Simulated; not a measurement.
Wanted: the native input for a run.

```yaml
Task: single point
Functional: PBE
Potentials_or_basis: all-electron LAPW, scalar-relativistic
Cutoff: 505 eV (chosen from the basis error)
Basis_error_allowed: 0.001 eV/atom
k_mesh: 7 × 7 × 7
Occupations: fermi-dirac, width 0.05 eV
Spin: no spin polarisation
```

The system is TaF3.

```
Ta F
1.0
     3.90120    0.00000    0.00000
     0.00000    3.90120    0.00000
     0.00000    0.00000    3.90120
Ta F
1 3
Direct
  0.00000 0.00000 0.00000
  0.00000 0.00000 0.50000
  0.00000 0.50000 0.00000
  0.50000 0.00000 0.00000
```

These files were run (other wordings do the same):

input.yaml

```yaml
crystal:
  lattice:
    - [3.9012, 0.0, 0.0]
    - [0.0, 3.9012, 0.0]
    - [0.0, 0.0, 3.9012]
  atoms:
    - { symbol: Ta, position: [0.0, 0.0, 0.0] }
    - { symbol: F, position: [0.0, 0.0, 0.5] }
    - { symbol: F, position: [0.0, 0.5, 0.0] }
    - { symbol: F, position: [0.5, 0.0, 0.0] }
kpoints:
  mp_grid: { grid: [7, 7, 7] }
scf:
  occupations: { method: fermi_dirac, width: 0.05 }
hamiltonian:
  xc: pbe
  pseudopotentials: { kind: all_electron, lapw: { basis_error: 0.001 } }
output:
  forces: true
  stress: true
  eigenvalues: true
  populations: true
```

Potentials or basis: all-electron LAPW, scalar-relativistic.

Run with:

```sh
$ dft run input.yaml --threads 2 --pin off --max-ram 6144MiB --backend cpu --events-out ev --progress --plain --runs-dir out
```

It gave:

```yaml
Pressure: 25.7 GPa
Band_gap_on_the_k_mesh: none (metal or under the smearing width)
Loewdin_charges: Ta +1.18; F -0.36 e
```

Caveat: so large a pressure means that the cell lies far from this level's equilibrium, or that cutoff or potentials fall short.

It took 25 s on 2 threads of Intel(R) Xeon(R) Platinum 8375C CPU @ 2.90GHz (Ice Lake) (shared host), peak memory 0.55 GiB.
